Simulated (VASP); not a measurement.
Input of a VASP 6.6.1 run:

Contents of INCAR:

```
PREC     = Accurate       # precision mode
ENCUT    = 520            # plane-wave cutoff, eV
EDIFF    = 1E-6           # SCF threshold, eV
ISMEAR   = 0              # smearing method
SIGMA    = 0.1            # smearing width, eV
LREAL    = False          # projectors in reciprocal space
LASPH    = True           # aspherical terms in the spheres
NELM     = 150            # most SCF steps
ALGO     = Normal         # electronic algorithm
ISIF     = 2              # what is computed and relaxed
LWAVE    = False          # write WAVECAR
LCHARG   = False          # write CHGCAR
ISPIN    = 2              # spin polarisation
MAGMOM   = 0 1.07 1.07    # initial moments
LORBIT   = 11             # projections on sites
GGA      = PE             # functional
NBANDS   = 22             # bands
```

The input KPOINTS:

```
Automatic mesh
0
Gamma
  6 6 4
```

Contents of POSCAR:

```
CaO2
1.0
    3.6929835844      0.0000000000      0.0000000000
   -1.8464917922      3.1982175999      0.0000000000
    0.0000000000      0.0000000000      3.5524050000
Ca O
1 2
Direct
    0.0000000000      0.0000000000      0.0000000000
    0.3333333333      0.6666666667      0.7158170000
    0.6666666667      0.3333333333      0.2841830000
```

Potentials or basis: VASP PAW PBE potentials, release 64 (Ca_sv, O).

The run is started by

```console
$ cat potpaw_PBE.64/Ca_sv/POTCAR potpaw_PBE.64/O/POTCAR > POTCAR
$ mpirun -np 1 vasp_std > vasp.out
```

Predict the band gap on the k mesh.

none (metal or under the smearing width).

What does it give for the site moments?

Ca +0.00; O +0.84 μB.

Predict the net moment.

2.00 μB per cell.

What does it give for the pressure?

-0.4 GPa.

Stress tensor (GPa, compression positive):
```
-0.47  0.00  0.00
 0.00 -0.47  0.00
 0.00  0.00 -0.14
```

Caveat: the k mesh is coarse (spacing up to 0.44 Å⁻¹), so the values aren't converged.

Cost: the PBE single point behind this (3 atoms in its input) took 22 s on one MPI rank of AMD EPYC 9R45 (Zen 5). The host was shared with other jobs, which can slow a run.
